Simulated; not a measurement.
Clean, relaxed (111) surface of Pt, space group Fm-3m (No. 225) (top face towards +c; atoms held fixed, by place in the list: 1, 2, 3, 4, 5, 6, 7, 8):

```yaml
crystal:
  lattice:
    - [5.61458, 0.00000, 0.00000]
    - [-2.80729, 4.86237, 0.00000]
    - [0.00000, 0.00000, 23.87643]
  atoms:
    - { symbol: Pt, position: [0.33333, 0.16667, 0.35600] }
    - { symbol: Pt, position: [0.33333, 0.66667, 0.35600] }
    - { symbol: Pt, position: [0.83333, 0.16667, 0.35600] }
    - { symbol: Pt, position: [0.83333, 0.66667, 0.35600] }
    - { symbol: Pt, position: [0.66667, 0.33333, 0.45200] }
    - { symbol: Pt, position: [0.66667, 0.83333, 0.45200] }
    - { symbol: Pt, position: [0.16667, 0.33333, 0.45200] }
    - { symbol: Pt, position: [0.16667, 0.83333, 0.45200] }
    - { symbol: Pt, position: [0.00000, 0.50000, 0.54681] }
    - { symbol: Pt, position: [0.00000, 0.00000, 0.54681] }
    - { symbol: Pt, position: [0.50000, 0.50000, 0.54681] }
    - { symbol: Pt, position: [0.50000, 0.00000, 0.54681] }
    - { symbol: Pt, position: [0.33333, 0.66667, 0.64313] }
    - { symbol: Pt, position: [0.33333, 0.16667, 0.64313] }
    - { symbol: Pt, position: [0.83333, 0.66667, 0.64313] }
    - { symbol: Pt, position: [0.83333, 0.16667, 0.64313] }
```

Level of theory: DFT PBE, scalar-relativistic, plane waves, PAW. Settings: cutoff 420 eV, Γ-centred mesh 6×6×1 on the computed 16-atom cell, Gaussian smearing of 0.10 eV; no spin polarisation. A dipole correction removes the field between periodic images along c.

BH2 is put at the hollow (Pt-Pt-Pt) at (0.00, 0.00) site, one adsorbate per 27.3 Å², and relaxed. The adsorption energy is E(slab + adsorbate) − E(slab) − E(free adsorbate, spin-polarised where open-shell). Heights count from the highest slab atom after relaxation. Bonded neighbours lie within 1.25 times the sum of covalent radii (1.35 for H) and, on that scale, within 12 % of the closest. With the adsorbate the cell is lengthened along c to keep the vacuum.

Task: How strongly does it bind, and where does its anchoring atom end?

Result: -4.71 eV; at (0.99, 0.99), 3 bonded neighbours (Pt).

Task: How high does its anchoring atom sit over the highest slab atom, and what is the shortest contact with the surface?

Result: 1.23 Å; H–Pt 1.56 Å.

Task: The clean face has a work function of 5.72 eV. How does the adsorbate change it?

Result: By -0.44 eV.

Task: Does the adsorbate stay in one piece?

Result: No, it dissociates on the surface.

Each end is the local minimum or symmetric point that its start leads to. The slab is only 6.9 Å thick, so the energies aren't converged with thickness.

The adsorbed runs have no spin polarisation, so weakly bound open-shell ends lie too high.

Wall-clock times, where recorded: PBE cell relaxation, 7.8 s on one thread; PBE relaxation (4 runs, 3 to 19 atoms), 43 s to 30 min each on 1 to 4 threads. They ran on Arm Neoverse V1 or Intel Xeon Platinum 8488C (Sapphire Rapids), where recorded. Launch command of the longest: `dft run input.yaml --threads 4 --pin off --max-ram 12288MiB --backend cpu --events-out ev --progress --plain --runs-dir out`. Each time covers all that its run computed. Some hosts were shared, and the program was a development build.
